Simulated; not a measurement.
Au: the effect of functional

Crystal: Au.

```
Au
1.0
     2.91921    0.00000    0.00000
    -1.45960    2.52811    0.00000
     0.00000    0.00000    4.91232
Au
2
Direct
  0.66667 0.33333 0.25000
  0.33333 0.66667 0.75000
```

This isn't the form of Au at room conditions, which is fcc.

The cell isn't the ideal one: volume scaled by 1.02.

Alike in all runs:

| Property | Result |
| --- | --- |
| Program | unnamed code |
| Task | single point |
| Potentials or basis | all-electron LAPW, scalar-relativistic |
| Cutoff | 241 eV (chosen from the basis error) |
| Basis error allowed | 0.001 eV/atom |
| k mesh | 11 × 11 × 6 |
| Occupations | fermi-dirac, width 0.05 eV |
| Spin | no spin polarisation |

```tsv
functional	pressure (GPa)
LDA	-13.2
PBEsol	-9.0
r2SCAN	?
```

Q: What does the run with functional r2SCAN give?

A: Pressure -4.3 GPa.

Wall times with 2 atoms in the input: PBEsol single point, 30 s; LDA single point, 31 s; r2SCAN single point, 34 s. They ran on one thread of Intel Xeon at 2.7 GHz. This isn't a like-for-like benchmark. The hosts were shared, and the program was a development build.
